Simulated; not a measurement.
# E(q) of EuSe (Pm-3m)

The source of the geometry is a structure from the Materials Project; atoms and cell stay fixed.

Functional, mesh and filling: LDA, 10×10×10 k mesh, Fermi–Dirac smearing of 0.08 eV. PAW means the program on its default frozen-core files. Site moments are integrated in spheres about the atoms.

Input of the first run:

```yaml
crystal:
  lattice:
    - [3.776022, 0.0, 0.0]
    - [0.0, 3.776022, 0.0]
    - [0.0, 0.0, 3.776022]
  atoms:
    - { symbol: Eu, position: [0.0, 0.0, 0.0], spin: 6.9, spin_axis: [1.0, 0.0, 0.0] }
    - { symbol: Se, position: [0.5, 0.5, 0.5] }
magnetization:
  noncollinear: true
  spin_spiral: { q: [0.0, 0.0, 0.0] }
kpoints:
  mp_grid: { grid: [10, 10, 10] }
scf:
  occupations: { method: fermi_dirac, width: 0.08 }
hamiltonian:
  xc: lda
  pseudopotentials: { kind: paw }
output:
  eigenvalues: false
```

Command: `dft run input.yaml --threads 2 --pin off --max-ram 5120MiB --backend cpu --events-out ev --progress --plain --runs-dir out`

The input for «spiral at 0.8 of the way from Γ to M» by PAW differs from it in these lines, output keys apart:

```diff
-  spin_spiral: { q: [0.0, 0.0, 0.0] }
+  spin_spiral: { q: [0.4, 0.4, 0.0] }
```

Flat spirals without spin–orbit coupling: moments start in the xy plane and turn about z by q·R from cell to cell, and their directions inside a cell are free. q runs from Γ to M = (0.500, 0.500, 0.000) in reciprocal cell vectors. Energies count from each method's run at q = 0. Each q is a vector of the k mesh, and the mesh is shifted by q/2 where needed, so that both spin components are sampled on the same points as at q = 0.

```csv
fraction of Γ–M,q (1/Å),ΔF PAW (meV/cell),"largest moment, PAW (μB)"
0.000,0.000,0.0,6.86
0.200,0.235,+5.4,6.85
0.400,0.471,+16.5,6.84
0.600,0.706,+24.0,6.83
0.800,0.941,+28.0,6.82
1.000,1.177,+29.2,6.82
```

q = 0 is the lowest point of the line, so the state at q = 0 is stable against these spirals.

**Question.** The line ends at half a reciprocal vector. Fit ΔF(f) = A₁(1 − cos πf) + A₂(1 − cos 2πf) to the PAW points, leaving out f = 0.200. What does it give?

**Answer.** A₁ = +14.4 and A₂ = +3.2 meV/cell, with a worst miss of 0.7 meV. At f = 0.200 the fit gives +5.0 meV against the computed +5.4. In a Heisenberg model A₁ and A₂ sum the couplings to the first and second lattice planes normal to q.

**Question.** A further pair of PAW runs: spiral at 0.6 of the way from Γ to M, mesh halved and not shifted, against the same at q = 0. What is the energy difference?

**Answer.** +14.7 meV/cell, with a largest moment of 6.83 μB. The halved mesh isn't converged.

The PAW files were made with PBE; the program remakes their cores once for the run's functional and then keeps them frozen. Without U a semilocal functional puts the f levels too near the Fermi level, which can change moments and the order of magnetic states; site and cell moments are spin moments. Spin–orbit coupling is left out although heavy atoms are present. With open f shells a run can end in a state that isn't the lowest. None of this fixes the real material's magnetic order: only patterns that fit the cell were computed, without spin fluctuations and on one mesh and smearing, with a functional that can overstate moments.

Timing: 8 timed runs behind this (inputs of 2 atoms) needed 9.9 s to 3.4 min of wall time each (median 2.6 min), on 2 threads of Arm Neoverse V1. The hosts were shared, and the program was a development build.
